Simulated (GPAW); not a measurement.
Crystal: TiSe2.

```
Se Ti
1.0
     3.53600    0.00000    0.00000
    -1.76800    3.06227    0.00000
     0.00000    0.00000    6.00400
Se Ti
2 1
Direct
  0.66667 0.33333 0.74480
  0.33333 0.66667 0.25520
  0.00000 0.00000 0.00000
```

```yaml
Program: GPAW 26.7.0
Task: relaxation of cell and atoms
Functional: M06-L
Dispersion: D4
Potentials_or_basis: GPAW PAW data sets (gpaw-data 1.2.1)
Cutoff: 600 eV
Basis: pw
k_mesh: 6 × 6 × 3
Occupations: fermi-dirac, width 0.05 eV
Spin: no spin polarisation
```

At the start: pressure 1.1 GPa; volume 21.67 Å³/atom.

Question: How do energy, volume and symmetry change on relaxing?

Answer: Over 12 steps the energy falls by 7.3 meV/atom and the volume is 21.84 Å³/atom (+0.8 %); space group P-3m1 (No. 164, to 0.05 Å).

The path:
```tsv
step	energy change (eV)	largest force (eV/Å)	pressure (GPa)	volume (Å³)
1	0.0000	0.3248	1.08	65.01
2	-0.0059	0.2330	0.65	65.15
3	-0.0152	0.0482	-0.57	65.51
4	-0.0160	0.0650	-0.58	65.48
5	-0.0181	0.0957	-0.13	65.04
6	-0.0181	0.0585	0.16	64.91
7	-0.0183	0.0275	0.31	64.88
8	-0.0186	0.0055	0.38	64.92
9	-0.0198	0.0266	0.39	65.10
10	-0.0212	0.0321	0.25	65.34
11	-0.0217	0.0136	0.07	65.51
12	-0.0219	0.0022	0.00	65.53
```

Final structure:
```
Se Ti
1.0
     3.50216    0.00014    0.00003
    -1.75096    3.03303   -0.00003
     0.00006   -0.00003    6.16941
Se Ti
2 1
Direct
  0.66673 0.33327 0.74414
  0.33327 0.66673 0.25586
  0.00000 0.00000 0.00000
```

Caveat: the real-space grid changes only in steps as the cell moves; the PAW data sets were made with another functional, which shifts forces and pressure a little.

Timing: the M06-L+D4 cell relaxation behind this (3 atoms in its input) needed 25 min on one thread of Intel Xeon 6975P-C (Granite Rapids). The host was shared with other jobs.
